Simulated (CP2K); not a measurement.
Crystal: TiAu.

```xyz
2
Lattice="2.9865 0.0000 0.0000 -1.4932 2.5864 0.0000 0.0000 0.0000 4.5540" Properties=species:S:1:pos:R:3 pbc="T T T"
Au    0.0000    1.7242    2.2770
Ti    0.0000    0.0000    0.0000
```

Measurements of this composition are mostly on another form, of space group No. 51.

Program: CP2K 2026.2. Alike in all runs: no spin polarisation; cell as given; k mesh 10 × 10 × 6.

**Question.** Order these runs on this cell by their pressure, lowest first.
A. level LDA; potentials or basis GTH_POTENTIALS Au GTH-PADE-q11, Ti GTH-PADE-q12; TZVP-MOLOPT-PBE-GTH basis; smearing fermi-dirac 0.05 eV; EPS_DEFAULT 1.0E-9; CUTOFF of the grids 500 Ry; points a segment of the path (NPOINTS) 6
B. level r2SCAN+D3(BJ); potentials or basis POTENTIAL_UZH Au GTH-SCAN-q11, Ti GTH-SCAN-q12; TZVP-MOLOPT-SCAN-GTH basis; smearing methfessel-paxton 0.2 eV; EPS_DEFAULT 1.0E-10; D3 from the s-dftd3 library (D3_REFERENCE_CODE) yes; CUTOFF of the grids 675 Ry; cutoff radius of the dispersion sum (A) 20
C. level r2SCAN; potentials or basis POTENTIAL_UZH Au GTH-SCAN-q11, Ti GTH-SCAN-q12; TZVP-MOLOPT-SCAN-GTH basis; smearing fermi-dirac 0.01 eV; EPS_DEFAULT 1.0E-9; CUTOFF of the grids 675 Ry; points a segment of the path (NPOINTS) 8

**Answer.** A (-9.5 GPa), B (-5.7 GPa), C (-3.2 GPa).

Caveats: the basis of atomic orbitals isn't converged, which shifts pressures, moduli and gaps; pairwise dispersion overbinds metals, which lowers pressure and volume (some runs).

Not every run made on this cell is shown here.

Wall time of the runs with 2 atoms in the input: LDA band structure, 1.8 min on one thread of Arm Neoverse V1; r2SCAN band structure, 3 min on one thread of Intel Xeon 6975P-C (Granite Rapids); r2SCAN+D3(BJ) single point, 6.7 min on one thread of Intel Xeon at 2.7 GHz. Launch command of the longest: `OMP_NUM_THREADS=1 cp2k.psmp -i tiau_scf.inp -o tiau_scf.out`. This isn't a like-for-like benchmark. The hosts were shared with other jobs, which can slow a run.
